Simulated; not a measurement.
# Calculated with an electronic-structure code: CaO, vacancy hop by nudged elastic band

Launch command:

```bash
dft run input.yaml --threads 4 --pin off --max-ram 8192MiB --backend cpu --events-out ev --progress --plain --runs-dir out
```

Input:

```yaml
crystal:
  lattice:
    - [0.0, 5.02765058, 5.02765058]
    - [5.02765058, 0.0, 5.02765058]
    - [5.02765058, 5.02765058, 0.0]
  atoms:
    - { symbol: Ca, position: [-0.00350587, 0.00198862, 0.00175407] }
    - { symbol: Ca, position: [-0.00252701, 0.001397, 0.50374956] }
    - { symbol: O, position: [0.25117098, 0.2485291, 0.74972664] }
    - { symbol: Ca, position: [0.00052564, 0.50280791, -0.00114797] }
    - { symbol: O, position: [0.24737175, 0.7488653, 0.25040736] }
    - { symbol: Ca, position: [-0.00280583, 0.50171153, 0.50292861] }
    - { symbol: O, position: [0.25188119, 0.75082963, 0.74851294] }
    - { symbol: Ca, position: [0.49696648, -0.00291205, 0.00155995] }
    - { symbol: O, position: [0.7468987, 0.25160559, 0.249643] }
    - { symbol: Ca, position: [0.50643574, -0.003812, 0.49776595] }
    - { symbol: O, position: [0.74918091, 0.24875093, 0.75031774] }
    - { symbol: Ca, position: [0.49932659, 0.49980995, -0.00026892] }
    - { symbol: O, position: [0.75809697, 0.74373415, 0.25123766] }
    - { symbol: Ca, position: [0.49793948, 0.49993317, 0.5007346] }
    - { symbol: O, position: [0.74480724, 0.7586522, 0.75473676] }
kpoints:
  mp_grid: { grid: [3, 3, 3] }
magnetization:
  spin_polarized: false
scf:
  occupations: { method: fermi_dirac, width: 0.1 }
hamiltonian:
  pseudopotentials: { kind: paw }
  xc: pbesol
basis:
  ecutwfc: 420
neb:
  images: 5
  relax_end_points: true
  climbing: true
  f_tol: 0.1
  max_iterations: 40
  order_check: false
  final_atoms:
    - { symbol: Ca, position: [-0.00350587, 0.00198862, 0.00175407] }
    - { symbol: Ca, position: [-0.00252701, 0.001397, 0.50374956] }
    - { symbol: O, position: [0.25117098, 0.2485291, 0.74972664] }
    - { symbol: Ca, position: [0.00052564, 0.50280791, -0.00114797] }
    - { symbol: O, position: [0.24658787, 0.25451376, 0.24978702] }
    - { symbol: Ca, position: [-0.00280583, 0.50171153, 0.50292861] }
    - { symbol: O, position: [0.25188119, 0.75082963, 0.74851294] }
    - { symbol: Ca, position: [0.49696648, -0.00291205, 0.00155995] }
    - { symbol: O, position: [0.7468987, 0.25160559, 0.249643] }
    - { symbol: Ca, position: [0.50643574, -0.003812, 0.49776595] }
    - { symbol: O, position: [0.74918091, 0.24875093, 0.75031774] }
    - { symbol: Ca, position: [0.49932659, 0.49980995, -0.00026892] }
    - { symbol: O, position: [0.75809697, 0.74373415, 0.25123766] }
    - { symbol: Ca, position: [0.49793948, 0.49993317, 0.5007346] }
    - { symbol: O, position: [0.74480724, 0.7586522, 0.75473676] }
```

Origin of the cell: a database entry, scaled a little.

The cell is 2×2×2 cells of CaO with one O taken out; atom 5 (O) hops into the empty site, 3.52 Å away before the end points are relaxed. All atoms were shaken by about 0.02 Å first.

Output (shortened):

```
SCF iter   1: F=—  HF=-18298.535368 eV  Δρ=1.29e-2  dr2=3.92e-1  defer=2
SCF iter   2: F=—  HF=-18298.462873 eV  Δρ=5.86e-3  dr2=7.05e-2  defer=20
SCF iter   3: F=—  HF=-18298.448266 eV  Δρ=1.44e-3  dr2=6.57e-3  defer=20
[… 2 lines left out …]
SCF iter   6: F=—  HF=-18298.446975 eV  Δρ=5.03e-5  dr2=4.30e-6  defer=20
SCF iter   7: F=—  HF=-18298.446976 eV  Δρ=1.02e-5  dr2=1.90e-7  defer=20
SCF iter   8: F=-18298.446976 eV  HF=-18298.446976 eV  Δρ=4.87e-6  dr2=5.31e-8
NEB iter   1: max|band force component| = 4.030e0 eV/Å  barrier→ = 3.6552 eV  barrier← = 3.6551 eV  Δτ_max = 0.2000 Å  (65 SCF iters)
NEB iter   2: max|band force component| = 1.479e0 eV/Å  barrier→ = 3.2802 eV  barrier← = 3.2802 eV  Δτ_max = 0.1508 Å  (55 SCF iters)
NEB iter   3: max|band force component| = 4.505e-1 eV/Å  barrier→ = 2.3440 eV  barrier← = 2.3439 eV  CI = image 3  Δτ_max = 0.0633 Å  (45 SCF iters)
NEB iter   4: max|band force component| = 2.898e-1 eV/Å  barrier→ = 2.2388 eV  barrier← = 2.2387 eV  CI = image 3  Δτ_max = 0.0948 Å  (39 SCF iters)
NEB iter   5: max|band force component| = 1.024e-1 eV/Å  barrier→ = 2.1658 eV  barrier← = 2.1658 eV  CI = image 3  Δτ_max = 0.0243 Å  (43 SCF iters)
NEB iter   6: max|band force component| = 5.384e-2 eV/Å  barrier→ = 2.1609 eV  barrier← = 2.1608 eV  CI = image 3  Δτ_max = 0.0000 Å  (35 SCF iters)
--- NEB band (7 images, 6 band iterations, 282 SCF iterations, 43 more in tests of the images' electronic states and relaxations of end points) ---
  forward barrier  = 2.160894 eV
  backward barrier = 2.160827 eV
  lagrangian_above_aufbau_ev (what the smearing adds, to first order; not taken off the barriers): saddle image -0.006234 eV, end points -0.001723 and -0.001690 eV
  climbing image's point = of an order that was not read
  energies are F+E_penalty+E_count in eV, relative to image 0
  image     s (Å)  Δ vs image 0  max|band force component| (eV/Å)
      0    0.0000      0.000000                                 —
      1    0.6255      0.364439                          5.384e-2
      2    1.2507      1.424713                          5.271e-2
  *   3    1.8759      2.160894                          1.930e-2
      4    2.4992      1.428751                          5.153e-2
      5    3.1225      0.369429                          5.323e-2
      6    3.7460      0.000067                                 —
```

The converged band:

| image | path over all atoms (Å) | ΔF (eV) | O x | y | z (Å) |
| --- | --- | --- | --- | --- | --- |
| 0 | 0.00 | 0.000 | 5.03 | 2.52 | 5.03 |
| 1 | 0.63 | 0.364 | 4.64 | 2.52 | 4.64 |
| 2 | 1.25 | 1.425 | 4.22 | 2.52 | 4.21 |
| 3 | 1.88 | 2.161 | 3.78 | 2.52 | 3.77 |
| 4 | 2.50 | 1.429 | 3.33 | 2.52 | 3.33 |
| 5 | 3.12 | 0.369 | 2.91 | 2.52 | 2.90 |
| 6 | 3.75 | 0.000 | 2.53 | 2.51 | 2.52 |

Relaxed start, forces in eV/Å:

```xyz
15
Lattice="0.000 5.028 5.028 5.028 0.000 5.028 5.028 5.028 0.000" Properties=species:S:1:pos:R:3:forces:R:3 pbc="T T T" image=0
Ca    0.006    0.000   -0.003   -0.001    0.001    0.002
Ca    2.523    2.517   -0.060   -0.008   -0.002    0.003
O     5.031    5.035    2.513    0.001   -0.011   -0.003
Ca    2.521   -0.058    2.513   -0.004    0.004   -0.003
O     5.030    2.515    5.027    0.000   -0.001   -0.003
Ca    5.091    2.511    2.512   -0.004    0.006   -0.001
O     7.544    5.026    5.024    0.004    0.005    0.002
Ca   -0.053    2.510    2.509    0.004    0.008    0.004
O     2.516    5.027    5.025    0.005    0.000    0.000
Ca    2.518    5.087    2.513   -0.001   -0.005   -0.003
O     5.030    7.543    5.026    0.004    0.000    0.003
Ca    2.519    2.516    5.084   -0.004   -0.001   -0.005
O     5.032    5.034    7.540    0.000   -0.004   -0.001
Ca    5.034    5.028    5.024   -0.001    0.001    0.004
O     7.545    7.543    7.539    0.003   -0.002    0.001
```

Highest image (3), forces in eV/Å:

```xyz
15
Lattice="0.000 5.028 5.028 5.028 0.000 5.028 5.028 5.028 0.000" Properties=species:S:1:pos:R:3:forces:R:3 pbc="T T T" image=3
Ca   -0.051    0.147   -0.058   -0.017   -0.012   -0.013
Ca    2.657    2.515   -0.139   -0.005   -0.001    0.006
O     5.050    5.107    2.496   -0.016   -0.004    0.015
Ca    2.576    0.147    2.570    0.013   -0.011    0.016
O     3.776    2.518    3.769    0.001    0.007    0.000
Ca    5.228    2.510    2.317    0.016   -0.003   -0.018
O     7.529    4.951    5.042    0.018    0.006   -0.016
Ca   -0.133    2.514    2.650    0.006   -0.001   -0.004
O     2.500    5.103    5.044    0.018   -0.002   -0.017
Ca    2.578    4.880    2.570    0.017    0.009    0.015
O     4.989    7.543    4.982    0.006    0.001    0.006
Ca    2.324    2.518    5.222   -0.019   -0.005    0.017
O     5.050    4.955    7.523   -0.017    0.004    0.017
Ca    4.977    4.880    4.968   -0.016    0.010   -0.017
O     7.591    7.543    7.584   -0.005    0.001   -0.006
```

Relaxed end, forces in eV/Å:

```xyz
15
Lattice="0.000 5.028 5.028 5.028 0.000 5.028 5.028 5.028 0.000" Properties=species:S:1:pos:R:3:forces:R:3 pbc="T T T" image=6
Ca    0.008   -0.057   -0.002    0.000   -0.007    0.002
Ca    2.578    2.517   -0.001    0.004   -0.003    0.001
O     5.033    5.034    2.515    0.001   -0.009   -0.002
Ca    2.519    0.002    2.513    0.000   -0.003   -0.002
O     2.527    2.514    2.515   -0.008    0.000   -0.003
Ca    5.030    2.511    2.455    0.008    0.006   -0.006
O     7.545    5.025    5.026    0.005    0.007    0.001
Ca    0.000    2.512    2.570    0.012    0.005    0.011
O     2.516    5.027    5.029    0.006    0.000   -0.004
Ca    2.521    5.029    2.514   -0.003   -0.002   -0.002
O     5.035    7.543    5.027   -0.006   -0.003    0.000
Ca    2.463    2.516    5.024   -0.012   -0.001    0.005
O     5.034    5.031    7.541   -0.001   -0.002    0.001
Ca    5.035    5.086    5.027    0.001    0.009    0.001
O     7.553    7.540    7.543   -0.005    0.005   -0.003
```

Barrier of this path: 2.16 eV forwards, 2.16 eV backwards, after 6 band iterations.

Caveats: the k mesh is coarse if the cell is a metal; a small cell with a neutral vacancy and no spin, whose shape can make like sites unlike; the cell is held at a rescaled volume, and strain moves barriers; the hop was drawn among near neighbours and need not be the easiest path; few images and a loose tolerance, and neither the top nor the ends were tested for their order.

The run took 6.8 min on 4 threads of Arm Neoverse V1, on a shared host, peak memory 1.7 GiB, from the program's own first density.
